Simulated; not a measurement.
# PdP2 (P2Pd-type): zero-pressure volume and bulk modulus with BLYP + D3(BJ)

An exercise on one series of results from a longer session: the logs are not shown, and one member is left open.

Method: DFT BLYP + D3(BJ), scalar-relativistic, plane waves, PAW.

1 further run of the same task is left out (set aside as unsound or not needed). Runs told in other sessions of the task aren't counted.

### The structure to begin with

Symmetry: C2/c, No. 15, monoclinic system. The conventional cell has a = 6.870 Å, b = 5.879 Å, c = 5.894 Å, α = 90.00°, β = 121.98°, γ = 90.00°. P (site symmetry 1) has 2 P at 2.22 to 2.23 Å and 2 Pd at 2.35 Å in its first shell of neighbours. Around Pd (site symmetry -1) lie 4 P at 2.35 Å.

As a file:

```cif
data_structure
_symmetry_space_group_name_H-M 'P 1'
_symmetry_Int_Tables_number 1
_cell_length_a 4.5212
_cell_length_b 4.5212
_cell_length_c 5.8938
_cell_angle_alpha 113.729
_cell_angle_beta 113.729
_cell_angle_gamma 81.114
_cell_volume 100.97
loop_
_atom_site_label
_atom_site_type_symbol
_atom_site_fract_x
_atom_site_fract_y
_atom_site_fract_z
_atom_site_occupancy
P1 P 0.06405 0.31115 0.33431 1
P2 P 0.68885 0.93595 0.16569 1
P3 P 0.31115 0.06405 0.83431 1
P4 P 0.93595 0.68885 0.66569 1
Pd1 Pd 0.50000 0.00000 0.50000 1
Pd2 Pd 0.00000 0.50000 0.00000 1
```

At PBE, an earlier run found 1.77 GPa for this cell of 16.828 Å³/atom (6×6×6 mesh), gap on the mesh 0.42 eV.

Set-up of the first run:

input.yaml

```yaml
crystal:
  lattice:
    - [3.4350287003, -2.9397390835, -0.0137079996]
    - [3.4350287003, 2.9397390835, -0.0137079996]
    - [-3.1017253182, 0.0, 5.0116361166]
  atoms:
    - { symbol: P, position: [0.064046871, 0.3111491448, 0.3343053307] }
    - { symbol: P, position: [0.6888508552, 0.935953129, 0.1656946693] }
    - { symbol: P, position: [0.3111491448, 0.064046871, 0.8343053307] }
    - { symbol: P, position: [0.935953129, 0.6888508552, 0.6656946693] }
    - { symbol: Pd, position: [0.5, 0.0, 0.5] }
    - { symbol: Pd, position: [0.0, 0.5, 0.0] }
basis:
  ecutwfc: 420
  ecutrho_ratio: 4
kpoints:
  mp_grid: { grid: [6, 6, 6] }
hamiltonian:
  xc: blyp
  dispersion: d3bj
scf:
  occupations: { method: gaussian, width: 0.05 }
output:
  forces: true
  stress: true
  eigenvalues: true
relax:
  f_tol: 0.02
  max_steps: 40
  cell: { stress_tol: 0.2, fix: [volume] }
```

On the command line:

```
> dft run input.yaml --threads 4 --pin off --max-ram 8192MiB --backend cpu --events-out ev --progress --plain --runs-dir out
```

Steps of the session up to this table: At the given cell; Stepping to 16.634 Å³/atom; Stepping to 16.551 Å³/atom; Volume × 0.98 of the new zero; Volume × 1.02 of the new zero; Volume × 0.96 of the new zero; Volume × 1.04 of the new zero.

One of the session's tables, all rows but one given; the rest of the session is left out.

It belongs to the step «Energy and pressure against volume». 

```
volume (Å³/atom)  energy (meV/atom)  pressure (GPa)
          15.889               9.29            4.69
          16.220                  ?               ?
          16.551               0.00            0.00
          16.882               2.16           -2.04
          17.213               8.27           -3.85
```

Q: Estimate the row for volume (Å³/atom) = 16.220 from the others.

Worked estimate for «energy (meV/atom)». A straight line through the neighbours (15.889, 9.29) and (16.551, 0.00) gives 9.29 + (0.00 − 9.29) × (16.220 − 15.889) / (16.551 − 15.889) = 4.64; a parabola fitted to 3 rows on both sides gives 2.38.

**Answer.** energy (meV/atom): 2.21; pressure (GPa): 2.21. In «energy (meV/atom)» the line misses by +2.43 and the parabola by +0.17.

Cost: 8 of the runs behind this (inputs of 6 atoms) took 12 to 20 s of wall time each (median 17 s), on 4 threads of Arm Neoverse V1. Among them: PBE fixed-volume relaxation, 17 s. The hosts were shared, so the times are rough. The program was a development build.
